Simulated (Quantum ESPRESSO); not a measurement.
Crystal: TlCl.

```
Tl Cl
1.0
     3.83400    0.00000    0.00000
     0.00000    3.83400    0.00000
     0.00000    0.00000    3.83400
Tl Cl
1 1
Direct
  0.00000 0.00000 0.00000
  0.50000 0.50000 0.50000
```

Program: Quantum ESPRESSO 7.5. Alike in all runs: task dielectric tensor; potentials or basis PseudoDojo 0.4.1 SR PBE standard; no spin polarisation; cell as given; cutoff (eV) 844; smearing fermi-dirac 0.05 eV. Hardware: 1 thread of Intel(R) Xeon(R) Processor @ 2.50GHz (Skylake/Cascade Lake) (shared host).

Task: Order these runs on this cell by their wall time, lowest first.
A. level PBE; k mesh 8 × 8 × 8; mesh quality not flagged
B. level PBE; k mesh 2 × 2 × 2; mesh quality coarse
C. level WC; k mesh 6 × 6 × 6, shifted; mesh quality not flagged

Result: B (61 s), C (140 s), A (450 s).

Caveats: some runs use coarse meshes; on a mesh that holds Γ this program's dielectric tensor can be off by some percent beyond the error of the mesh (some runs); the cell is more than 3 GPa from zero pressure, which shifts response properties (some runs).
